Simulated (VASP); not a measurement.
Input of a VASP 6.6.1 run:

INCAR

```
ALGO     = Normal         # electronic algorithm
DIPOL    = 0.5 0.5 0.500
EDIFF    = 1E-7           # SCF threshold, eV
ENCUT    = 500            # plane-wave cutoff, eV
GGA      = RE             # functional
IDIPOL   = 3            
ISIF     = 2              # what is computed and relaxed
ISMEAR   = -5             # smearing method
IVDW     = 12             # dispersion correction
LASPH    = True           # aspherical terms in the spheres
LCHARG   = True           # write CHGCAR
LDIPOL   = True         
LELF     = True           # ELF
LREAL    = False          # projectors in reciprocal space
LVACPOTAV= True         
LVHAR    = True         
LWAVE    = False          # write WAVECAR
NELM     = 100            # most SCF steps
PREC     = Accurate       # precision mode
SIGMA    = 0.05           # smearing width, eV
```

The input KPOINTS:

```
k-points
0
Gamma
  10 10 1
```

POSCAR

```
Mo4P3
3.223
    1.000000016584     -0.000000000000      0.000000000000
   -0.500000008292      0.866025418164      0.000000000000
    0.000000000000      0.000000000000      7.624263108905
Mo P
4 3
Direct
    0.0000000000      0.0000000000      0.3052130387
    0.0000000000      0.0000000000      0.4350710129
    0.0000000000      0.0000000000      0.5649289871
    0.0000000000      0.0000000000      0.6947869613
    0.3333333333      0.6666666666      0.3701420258
    0.3333333333      0.6666666666      0.5000000000
    0.3333333333      0.6666666666      0.6298579742
```

Potentials or basis: VASP PAW PBE potentials, release 64 (Mo, P).

Launch:

```bash
$ cat potpaw_PBE.64/Mo/POTCAR potpaw_PBE.64/P/POTCAR > POTCAR
$ mpirun -np 1 vasp_std > vasp.out
```

**Question.** Estimate the band gap on the k mesh.

**Answer.** None (metal or under the smearing width).

**Question.** Estimate the dispersion energy per atom.

**Answer.** -0.994 eV.

Forces in eV/Å, atoms in the order of the input:
```
Mo   0.000  0.000  2.136
Mo   0.000  0.000  0.298
Mo   0.000  0.000 -0.298
Mo   0.000  0.000 -2.136
P    0.000  0.000 -2.078
P    0.000  0.000  0.000
P    0.000  0.000  2.078
```

Caveat: the PAW data sets were made with another functional, which shifts forces and pressure a little; tetrahedron occupations give inexact forces and stress in metals.

The revPBE+D3(BJ) single point behind this (7 atoms in its input) needed 5.3 min on one MPI rank of Intel Xeon Platinum 8175M (Skylake/Cascade Lake). The host was shared with other jobs.
